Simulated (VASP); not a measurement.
Wanted: the native input for a VASP 6.6.1 run.

```
Task                   : density of states
Functional             : TB-mBJ
Potentials or basis    : VASP PAW PBE potentials, release 54 (As, Al)
Cutoff                 : 520 eV
k mesh                 : 6 × 6 × 6
Occupations            : tetrahedron
Spin                   : spin-orbit coupling, no magnetisation
Further INCAR settings : ALGO = Normal; EDIFF = 1e-07
```

AlAs:

```
CELL_PARAMETERS angstrom
0.00000 2.83040 2.83040
2.83040 0.00000 2.83040
2.83040 2.83040 0.00000
ATOMIC_POSITIONS crystal
As 0.74036 0.74824 0.74989
Al 0.99128 0.00981 0.00460
```

The cell isn't the ideal one: atoms moved at random, drawn with an rms of 0.05 Å.

The input as run:

POSCAR

```
AlAs
4.0028
    0.000000000000      0.707105026481      0.707105026481
    0.707105026481      0.000000000000      0.707105026481
    0.707105026481      0.707105026481      0.000000000000
As Al
1 1
Direct
    0.7403610000      0.7482390000      0.7498880000
   -0.0087200000      0.0098080000      0.0046010000
```

INCAR.step1

```
PREC = Accurate ; ENCUT = 520
EDIFF = 1E-5 ; ISMEAR = 0
SIGMA = 0.05 ; LREAL = F
LASPH = T ; NELM = 100
ALGO = Normal ; ISIF = 2
LWAVE = T ; LCHARG = F
LNONCOLLINEAR = T ; MAGMOM = 0 0 0 0 0 0
LSORBIT = T ; GGA_COMPAT = F
GGA = PE
```

INCAR.step2

```
PREC = Accurate ; ENCUT = 520
EDIFF = 1E-7 ; ISMEAR = -5
SIGMA = 0.05 ; LREAL = F
LASPH = T ; NELM = 100
ALGO = Normal ; ISIF = 2
LWAVE = F ; LCHARG = F
LNONCOLLINEAR = T ; MAGMOM = 0 0 0 0 0 0
LORBIT = 10 ; LSORBIT = T
GGA_COMPAT = F ; METAGGA = MBJ
ISTART = 1 ; NEDOS = 1001
```

KPOINTS

```
regular mesh
0
Gamma
  6 6 6
```

Potentials or basis: VASP PAW PBE potentials, release 54 (As, Al).

Launch:

```console
$ cat potpaw_PBE.54/As/POTCAR potpaw_PBE.54/Al/POTCAR > POTCAR
$ cp INCAR.step1 INCAR
$ mpirun -np 1 vasp_ncl > vasp.out
$ cp INCAR.step2 INCAR
$ mpirun -np 1 vasp_ncl > vasp.out
```

It gave:

```
Valence electrons inside the program's atomic spheres : As 3.01; Al 0.65
```

Run time: 27 min on 1 thread of Intel(R) Xeon(R) 6975P-C (Granite Rapids) (shared host), peak memory 0.5 GiB.
